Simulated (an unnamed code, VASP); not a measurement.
Two plane-wave programs on SnS

Contents of INCAR:

```
SYSTEM = SnS
PREC = Accurate ; ENCUT = 520
EDIFF = 1E-7 ; ISMEAR = 0
SIGMA = 0.1 ; LREAL = .False.
LASPH = .True. ; NELM = 100
ALGO = Normal ; ISIF = 2
LWAVE = .False. ; LCHARG = .False.
GGA = PE ; NBANDS = 17
```

The input KPOINTS:

```
Automatic mesh
0
Gamma
  6 6 6
  0 0 0
```

The input POSCAR:

```
SnS
1.0
    0.0000000000      3.3439005460      3.3439005460
    3.3439005460      0.0000000000      3.3439005460
    3.3439005460      3.3439005460      0.0000000000
Sn S
1 1
Direct
    0.0000000000      0.0000000000      0.0000000000
    0.7500000000      0.7500000000      0.7500000000
```

Input for the unnamed code:

```yaml
crystal:
  lattice:
    - [0.0, 3.343900546, 3.343900546]
    - [3.343900546, 0.0, 3.343900546]
    - [3.343900546, 3.343900546, 0.0]
  atoms:
    - { symbol: Sn, position: [0.0, 0.0, 0.0] }
    - { symbol: S, position: [0.75, 0.75, 0.75] }
basis:
  ecutwfc: 420
kpoints:
  mp_grid: { grid: [6, 6, 6] }
hamiltonian:
  xc: pbe
scf:
  occupations: { method: gaussian, width: 0.1 }
output:
  forces: true
  stress: true
  eigenvalues: true
```

Alike in both runs: task single point; functional PBE; k mesh 6 × 6 × 6; occupations gaussian, width 0.1 eV; no spin polarisation.

|  | VASP | unnamed code |
| --- | --- | --- |
| version | VASP 6.6.1 | unnamed code |
| potentials or method | VASP PAW PBE potentials, release 64 (Sn_d, S) | scalar-relativistic, plane waves, PAW |
| plane-wave cutoff (eV) | 520 | 420 |
| valence electrons in the cell | 20 | 20 |

```csv
,VASP,unnamed code,unnamed code less VASP
gap on the k mesh at the Fermi level (eV),0.52,0.52,-0.001
least direct gap on the mesh (eV),0.88,0.88,-0.001
pressure (GPa),-2.3,-2.2,+0.03
```

Caveats: spin-orbit coupling is left out, which moves the levels of the heavy elements. A k mesh can miss the band edges.

Cost of the runs:

|  | unnamed code | VASP |
| --- | --- | --- |
| wall time | 3.1 s | not given |
| run on | 1 thread | 1 core |
| processor | not recorded | Intel Xeon Platinum 8488C (Sapphire Rapids) |
| launch command | `dft run input.yaml --threads 1 --pin off --max-ram 1331MiB --backend cpu --events-out ev --progress --plain --runs-dir out` | `mpirun -np 1 vasp_std > vasp.out` |

Each time is that of a single run on a host shared with other jobs, which can slow it. A run may also have computed things that aren't shown. The unnamed code was a development build. These times show the scale of the cost.
